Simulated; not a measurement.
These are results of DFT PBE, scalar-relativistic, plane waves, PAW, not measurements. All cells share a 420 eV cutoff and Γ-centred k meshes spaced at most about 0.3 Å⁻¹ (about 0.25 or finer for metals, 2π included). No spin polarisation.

Temperature and zero-point effects are left out.

Question: Order these relaxed structures of GePt by energy, lowest first, with the energy over the lowest of them.
A.

```
Ge Pt
1.0
     3.94197    0.00000    0.00000
     0.00000    3.94197    0.00000
     0.00000    0.00000    5.80905
Ge Pt
2 2
Cartesian
  0.0000 1.9710 1.6038
  1.9710 0.0000 4.2052
  0.0000 0.0000 0.0000
  1.9710 1.9710 0.0000
```

B.

```
Ge Pt
1.0
     3.19068    0.00000    0.00000
     0.00000    3.19068    0.00000
     0.00000    0.00000    3.19068
Ge Pt
1 1
Direct
  0.00000 0.00000 0.00000
  0.50000 0.50000 0.50000
```

C.

```
Ge Pt
1.0
     4.76976    0.00000    0.00000
     0.00000    3.05245    0.00000
     0.00000    0.00000    4.49735
Ge Pt
2 2
Direct
  0.75000 0.00000 0.71750
  0.25000 0.00000 0.28250
  0.75000 0.50000 0.19808
  0.25000 0.50000 0.80192
```

D.

```
Ge Pt
1.0
     4.52553    0.00000    0.00000
    -2.26276    3.91922    0.00000
     0.00000    0.00000    4.94859
Ge Pt
2 2
Direct
  0.33333 0.66667 0.00000
  0.66667 0.33333 0.00000
  0.33333 0.66667 0.50000
  0.66667 0.33333 0.50000
```

Answer: A (0 meV/atom), C (96 meV/atom), B (107 meV/atom), D (381 meV/atom). Forms: A anti-litharge type, P4/nmm; C AuCd (B19) type, Pmma; B caesium chloride type, Pm-3m; D P6/mmm. Counting Ge atoms around Pt (those within 1.25 times the shortest such distance or 1.15 times the sum of covalent radii): A has Pt 4; C has Pt 8; B has Pt 8; D has Pt 2. D holds Ge–Ge nets (shortest 2.61 Å) (bonds between like non-metal atoms; other contacts aren't counted). All come from invented guesses. The lowest form computed isn't among them: it has the MnP type, space group Pnma (No. 62), 16.9 Å³/atom, is reached from a cell as deposited in COD and lies 240 meV/atom below the best shown.

For metals, differences of a few meV/atom aren't resolved. Spin–orbit coupling, which can matter for Pt, is left out. Cells relaxed within their symmetry can be saddle points. Some types were kept out of the candidates beforehand, so the set may lack a known form.
